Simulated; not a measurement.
## Does relaxation matter for the field gradients of K2Se with arsenic replacing Se?

Start: a supercell of K2Se (antifluorite type, Fm-3m) built from a structure deposited in the COD, with all atoms left at the host's positions.

```cif
data_K16AsSe7
_symmetry_space_group_name_H-M 'Fm-3m'
_symmetry_Int_Tables_number 225
_cell_length_a 15.3520
_cell_length_b 15.3520
_cell_length_c 15.3520
_cell_angle_alpha 90.000
_cell_angle_beta 90.000
_cell_angle_gamma 90.000
loop_
_atom_site_label
_atom_site_type_symbol
_atom_site_symmetry_multiplicity
_atom_site_Wyckoff_symbol
_atom_site_fract_x
_atom_site_fract_y
_atom_site_fract_z
K1 K 32 f 0.1250 0.1250 0.1250
K4 K 32 f 0.6250 0.3750 0.3750
As As 4 a 0.0000 0.0000 0.0000
Se18 Se 24 d 0.2500 0.2500 0.0000
Se24 Se 4 b 0.5000 0.5000 0.5000
```

One atom of each set is listed; the run and its k-mesh use a cell of 24 atoms with edges of 10.86, 10.86, 10.86 Å.

Computed with an electronic-structure code: DFT, PBE, plane waves and PAW, scalar-relativistic, 420 eV cutoff, Γ-centred 2×2×2 k-points, Fermi–Dirac smearing 0.01 eV, cell charge -1.

The largest force at the start is 0.14 eV/Å. Relaxing the ions at fixed cell moves them by 0.043 Å at most (atom 3, K) and 0.027 Å rms.

```csv
site,moved (Å),first shell before,first shell after,V_zz before (10²¹ V/m²),η before
K1,0.043,"1 As at 3.32 Å, 3 Se at 3.32 Å","1 As at 3.28 Å, 3 Se at 3.34 Å",-0.61,0.00
K4,0.020,4 Se at 3.32 Å,4 Se at 3.32–3.34 Å,0.14,0.00
As,0.000,8 K at 3.32 Å,8 K at 3.28 Å,0.00,–
Se18,0.000,8 K at 3.32 Å,8 K at 3.32–3.34 Å,-2.55,0.27
```

Task: What are V_zz and η after the relaxation?

Result: 

```tsv
site	V_zz after	η after	change of V_zz
K1	-0.87	0.00	-0.26
K4	0.22	0.00	+0.08
As	0.00	–	0.00
Se18	-1.89	0.24	+0.66
```

The largest change of V_zz is on Se18, from -2.55 to -1.89. In per cent, |V_zz| changes by +42 on K, -26 on Se (all sites that start above 0.5). Other sites without a gradient aren't listed.

The defect repeats with the cell of 24 atoms, so it feels its images: sites between two images don't show the values beside a lone defect, and zeros or small values of η there can come from the images' arrangement. A uniform background compensates the cell's charge.
Before: With a gap of 0.5 eV on this mesh, small gradients can still move by 0.1 × 10²¹ V/m² or more as the k-mesh gets denser. The neighbours have not yet relaxed around the defect (largest force 0.14 eV/Å), so a real crystal will differ.
After: The relaxation keeps the site symmetry m-3m of the start, so the impurity can't leave its site; a start off the site could end lower. With a gap of 0.6 eV on this mesh, small gradients can still move by 0.1 × 10²¹ V/m² or more as the k-mesh gets denser.

Timing: of two timed runs behind this (inputs of 24 atoms), the shorter took 92 s of wall time and the longer 2.2 min, on one thread of Intel Xeon at 2.5 GHz (Skylake/Cascade Lake). Launch command: `dft run input.yaml --threads 1 --pin off --max-ram 3072MiB --backend cpu --events-out ev --progress --plain --runs-dir out`. The machines were shared, so the times are rough. The program was a development build.
